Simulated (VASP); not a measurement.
The system is KFeF3.

```
Fe K F
1.0
     4.11980    0.00000    0.00000
     0.00000    4.11980    0.00000
     0.00000    0.00000    4.11980
Fe K F
1 1 3
Direct
  0.00000 0.00000 0.00000
  0.50000 0.50000 0.50000
  0.00000 0.00000 0.50000
  0.00000 0.50000 0.00000
  0.50000 0.00000 0.00000
```

| Property | Result |
| --- | --- |
| Program | VASP 6.6.1 |
| Task | relaxation of cell and atoms |
| Functional | RPBE |
| Potentials or basis | VASP PAW PBE potentials, release 64 (Fe, K_sv, F) |
| Cutoff | 600 eV |
| k mesh | 7 × 7 × 7 |
| Occupations | fermi-dirac, width 0.05 eV |
| Spin | collinear spin, ferromagnetic start |
| Starting moments | [3.0, 0.0, 0.0, 0.0, 0.0] μB |

At the start: pressure 6.1 GPa; volume 13.98 Å³/atom.

Problem. Where does the relaxation end?

Solution. Over 3 steps the energy falls by 22.6 meV/atom and the volume is 15.27 Å³/atom (+9.2 %); space group Pm-3m (No. 221, to 0.05 Å); moment 4.00 μB per cell.

The path:
```tsv
step	energy change (eV)	largest force (eV/Å)	pressure (GPa)	volume (Å³)
1	0.0000	0.0000	6.14	69.92
2	-0.1112	0.0000	0.62	75.49
3	-0.1128	0.0000	-0.02	76.33
```

Final structure:
```
Fe K F
1.0
     4.24203    0.00000    0.00000
     0.00000    4.24203    0.00000
     0.00000    0.00000    4.24203
Fe K F
1 1 3
Direct
  0.00000 0.00000 0.00000
  0.50000 0.50000 0.50000
  0.00000 0.00000 0.50000
  0.00000 0.50000 0.00000
  0.50000 0.00000 0.00000
```

Caveat: the PAW data sets were made with another functional, which shifts forces and pressure a little; a cell with one magnetic atom can't hold antiferromagnetic order, which such compounds often take.

The RPBE cell relaxation behind this (5 atoms in its input) took 92 s of wall time on one MPI rank of Intel Xeon 6975P-C (Granite Rapids). Launch command: `mpirun -np 1 vasp_std > vasp.out`. The host was shared, so the time is rough.
